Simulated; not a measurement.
Runs of the program on SnPt. Symmetry: P6_3/mmc, No. 194, hexagonal system. The conventional cell has a = 4.101 Å, b = 4.101 Å, c = 5.441 Å, α = 90.00°, β = 90.00°, γ = 120.00°. Around Pt (site symmetry -3m) lie 2 Pt at 2.72 Å and 6 Sn at 2.73 Å. Sn (site symmetry -6m2) has 6 Pt at 2.73 Å as nearest neighbours.

```csv
task,level,spin,k mesh,cutoff (eV),atoms under strain,points for each segment of the path,gap on the mesh (eV),pressure (GPa),V0 of scaled cells (Å³/atom),B0 (GPa)
equation of state,LDA,off,8 × 8 × 5,420,-,-,-,-,19.59,(b)
equation of state,r2SCAN,off,8 × 8 × 5,500,-,-,-,-,20.29,(a)
phonons,PBEsol,off,6 × 6 × 4,420,-,-,none,-,-,-
elastic constants,PBEsol,off,6 × 6 × 4,420,clamped,-,none,1.6,-,-
band structure,PBEsol,"SOC, no magnetisation",8 × 8 × 5,420,-,14,none,1.2,-,-
```

Alike in all rows: potentials or basis built-in PAW; cell as given; smearing fermi-dirac 0.05 eV.

Q: Fill in the values left out.

A: (a) 147; (b) 159.

Caveats: the PAW data sets come from PBE, with cores solved anew for the run's functional, which leaves a small shift of forces and pressure (some runs); the cell was scaled at fixed shape and fractional positions, which overstates the stiffness of a crystal with free parameters, most of all of layers and chains (some runs); the PAW data sets were made with another functional, which shifts forces and pressure a little (some runs); elastic constants of metals need much finer meshes, so these are rough (some runs).

A k mesh can miss the band edges, and rows without SOC leave out spin-orbit coupling on Pt, Sn.

A gap of «none» marks a metal or a gap under the smearing width.

Wall-clock times: PBEsol elastic-constant run (4 atoms), 18 s on 2 threads; LDA equation of state (4 atoms), 26 s on one thread; PBEsol phonon run, 34 s on 2 threads; r2SCAN equation of state (4 atoms), 39 s on 2 threads; PBEsol band structure with spin-orbit coupling (4 atoms), 70 s on 2 threads. They ran on Arm Neoverse V2 or Intel Xeon at 2.3 GHz. This isn't a like-for-like benchmark. The hosts were shared, and the program was a development build.
